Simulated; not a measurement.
**Ti₄CuAg: energy from the work of forces and stress**

```yaml
crystal:
  lattice:
    - [2.93379, 0.00000, 0.00000]
    - [0.00000, 2.93379, 0.00000]
    - [0.00000, 0.00000, 11.25451]
  atoms:
    - { symbol: Ti, position: [0.50000, 0.50000, 0.18097] }
    - { symbol: Ti, position: [0.00000, 0.00000, 0.65245] }
    - { symbol: Ti, position: [0.00000, 0.00000, 0.34755] }
    - { symbol: Ti, position: [0.50000, 0.50000, 0.81903] }
    - { symbol: Cu, position: [0.50000, 0.50000, 0.50000] }
    - { symbol: Ag, position: [0.00000, 0.00000, 0.00000] }
```

These are results of DFT PBE, scalar-relativistic, plane waves, PAW, not measurements.

Cutoff 420 eV; k points 12×12×4 on the computed 6-atom cell (Γ-centred); Gaussian smearing, width 0.10 eV; no spin polarisation.

At the start the stress (GPa, compression positive, xx yy zz yz xz xy) is 1.98 1.98 2.03 0.00 0.00 0.00 and the forces (eV/Å) are Ti1 (0.00, 0.00, 0.08); Ti2 (0.00, 0.00, 0.07); Ti3 (0.00, 0.00, -0.07); Ti4 (0.00, 0.00, -0.08); Cu5 (0.00, 0.00, 0.00); Ag6 (0.00, 0.00, 0.00). Each variant moves atoms by u and then strains the cell by ε, so an atom ends at (r + u)(1 + ε); shears are tensor components, each standing twice in ε. The starting volume is 96.87 Å³.

Variant 1: strain (xx yy zz yz xz xy, %) -0.02 -0.02 2.98 0.00 0.00 0.00, moves (Å) Ti1 (0.000, 0.000, 0.431); Ti2 (0.000, 0.000, 0.036); Ti3 (0.000, 0.000, -0.036); Ti4 (0.000, 0.000, -0.431). There the stress is 8.16 8.16 8.74 0.00 0.00 0.00 GPa and the forces (eV/Å) are Ti1 (0.00, 0.00, -4.02); Ti2 (0.00, 0.00, -3.58); Ti3 (0.00, 0.00, 3.58); Ti4 (0.00, 0.00, 4.02); Cu5 (0.00, 0.00, 0.00); Ag6 (0.00, 0.00, 0.00).

Variant 2: strain (xx yy zz yz xz xy, %) -5.55 -5.55 3.45 0.00 0.00 0.00, moves (Å) Ti1 (0.000, 0.000, 0.034); Ti2 (0.000, 0.000, -0.170); Ti3 (0.000, 0.000, 0.170); Ti4 (0.000, 0.000, -0.034). There the stress is 15.82 15.82 11.02 0.00 0.00 0.00 GPa and the forces (eV/Å) are Ti1 (0.00, 0.00, 0.59); Ti2 (0.00, 0.00, 2.01); Ti3 (0.00, 0.00, -2.01); Ti4 (0.00, 0.00, -0.59); Cu5 (0.00, 0.00, 0.00); Ag6 (0.00, 0.00, 0.00).

Variant 3: strain (xx yy zz yz xz xy, %) -2.35 -2.35 -3.85 0.00 0.00 0.09, moves (Å) Ti1 (0.034, 0.034, 0.127); Ti2 (-0.042, -0.042, -0.038); Ti3 (-0.042, -0.042, 0.038); Ti4 (0.034, 0.034, -0.127); Cu5 (-0.049, -0.049, 0.000); Ag6 (0.064, 0.064, 0.000). There the stress is 15.70 15.70 18.01 0.00 0.00 -0.08 GPa and the forces (eV/Å) are Ti1 (-0.33, -0.33, -1.31); Ti2 (0.35, 0.35, -0.52); Ti3 (0.35, 0.35, 0.52); Ti4 (-0.33, -0.33, 1.31); Cu5 (0.05, 0.05, 0.00); Ag6 (-0.08, -0.08, 0.00).

Variant 4: strain (xx yy zz yz xz xy, %) -0.86 -0.86 2.14 0.00 0.00 0.00, moves (Å) Ti1 (0.000, 0.000, 0.071); Ti2 (0.000, 0.000, 0.076); Ti3 (0.000, 0.000, -0.076); Ti4 (0.000, 0.000, -0.071). There the stress is 2.70 2.70 3.16 0.00 0.00 0.00 GPa and the forces (eV/Å) are Ti1 (0.00, 0.00, -0.99); Ti2 (0.00, 0.00, -1.10); Ti3 (0.00, 0.00, 1.10); Ti4 (0.00, 0.00, 0.99); Cu5 (0.00, 0.00, 0.00); Ag6 (0.00, 0.00, 0.00).

Question: Estimate each change of free energy from forces and stresses by the trapezoid rule along the path (r + tu)(1 + tε), t from 0 to 1, and compare with the computed change.

Answer: The derivative of the energy along the path is −F·u(1 + tε) for the atoms and −V σ(1 + tε)⁻¹ : ε for the cell, with F, σ and V taken at t (σ positive in compression; 1 eV/Å³ = 160.2 GPa). Averaging t = 0 and t = 1 gives, in meV per atom:
```
variant work on atoms work on cell sum computed
      1          313.4         -15.9  297.5     292.2
      2           56.8          76.9  133.6     124.1
      3           31.9          76.9  108.8     103.8
      4           24.2          -1.4   22.8      22.2
```

The rule is exact for a quadratic energy surface and overshoots a term ct³ by c/2, so the difference between the last two columns measures the net anharmonic part along the path (terms of opposite sign can cancel, and the finite basis adds a little): 2 to 8 % here.

Cost: 5 timed runs behind this (PBE single point; inputs of 6 atoms) took 17 to 56 s of wall time each (median 23 s), on one thread (processor not recorded). The program was a development build.
